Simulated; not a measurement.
# Ag2F: straining the crystal, uniaxial strain along c

An exercise on one series of results from a longer session: the logs are not shown, and one member is left open.

Method: DFT PBE+D3(BJ), scalar-relativistic, plane waves, PAW.

2 further runs of the same task are left out: 2 set aside as unsound or not needed.

### Starting point

The structure is trigonal, space group P-3m1 (No. 164). Conventional cell: a = 2.980 Å, b = 2.980 Å, c = 5.775 Å, α = 90.00°, β = 90.00°, γ = 120.00°. Ag (site symmetry 3m) has 3 F at 2.47 Å and 3 Ag at 2.81 Å as nearest neighbours. F (site symmetry -3m) has 6 Ag at 2.47 Å as nearest neighbours.

Structure file:

```
Ag F
1.0
     2.97963    0.00000    0.00000
    -1.48982    2.58044    0.00000
     0.00000    0.00000    5.77486
Ag F
2 1
Direct
  0.66667 0.33333 0.30755
  0.33333 0.66667 0.69245
  0.00000 0.00000 0.00000
```

It is the result of an earlier relaxation at this level (volume 14.80 Å³/atom; gap on the mesh: none (metal)).

Set-up of the first run:

The input, input.yaml:

```yaml
crystal:
  lattice:
    - [2.9796315693, 0.0, 0.0]
    - [-1.4898157846, 2.5804366329, 0.0]
    - [0.0, 0.0, 5.7748641226]
  atoms:
    - { symbol: Ag, position: [0.6666666667, 0.3333333333, 0.3075544429] }
    - { symbol: Ag, position: [0.3333333333, 0.6666666667, 0.6924455571] }
    - { symbol: F, position: [0.0, 0.0, 0.0] }
basis:
  ecutwfc: 420
kpoints:
  mp_grid: { grid: [18, 18, 8] }
hamiltonian:
  xc: pbe
  dispersion: d3bj
scf:
  occupations: { method: gaussian, width: 0.1 }
output:
  forces: true
  stress: true
  eigenvalues: true
```

Run with:

```sh
dft run input.yaml --threads 1 --pin off --max-ram 1331MiB --backend cpu --events-out ev --progress --plain --runs-dir out
```

Among the steps run: The unstrained reference; Strain -1.5 %; The cell strained by +1.5 %; At -3.0 %; Strain +3.0 %; The cell strained by -4.5 %; Strain +4.5 %.

One of the session's tables, all rows but one given; the rest of the session is left out.

Lengths are those of the vectors of the cell that was run; stresses in GPa:

```
strain (%)  ΔE (meV/atom)  a (Å)  b (Å)  c (Å)
      -4.5           12.3  3.050  3.050  5.515
      -3.0            5.6  3.024  3.024  5.602
      -1.5            1.4  3.001  3.001  5.688
      +0.0            0.0  2.980  2.980  5.775
      +1.5              ?      ?      ?      ?
      +3.0            5.9  2.944  2.944  5.948
      +4.5           13.3  2.929  2.929  6.035
```

Estimate the missing values for strain (%) = +1.5.

Worked estimate for «ΔE (meV/atom)». A straight line through the neighbours (0.0, 0.0) and (3.0, 5.9) gives 0.0 + (5.9 − 0.0) × (1.5 − 0.0) / (3.0 − 0.0) = 3.0; a parabola fitted to 4 rows on both sides gives 1.5.

**Answer.** ΔE (meV/atom): 1.5; a (Å): 2.961; b (Å): 2.961; c (Å): 5.861. In «ΔE (meV/atom)» the line misses by +1.5 and the parabola by 0.0.

ΔE is over the unstrained cell. Stress in GPa, positive in compression, on the Cartesian axes of the input. 

Caveats from the session: The final runs have no spin polarisation, so no magnetic state was tried and one may lie lower. Warnings in the runs' records: symmetry narrowed by cell relaxation.

Wall-clock times with 3 atoms in the input: PBE+D3(BJ) single point, 4.5 s; PBE+D3(BJ) cell relaxation (7 runs), 80 to 97 s each. They ran on one thread (processor not recorded). This isn't a like-for-like benchmark. The program was a development build.
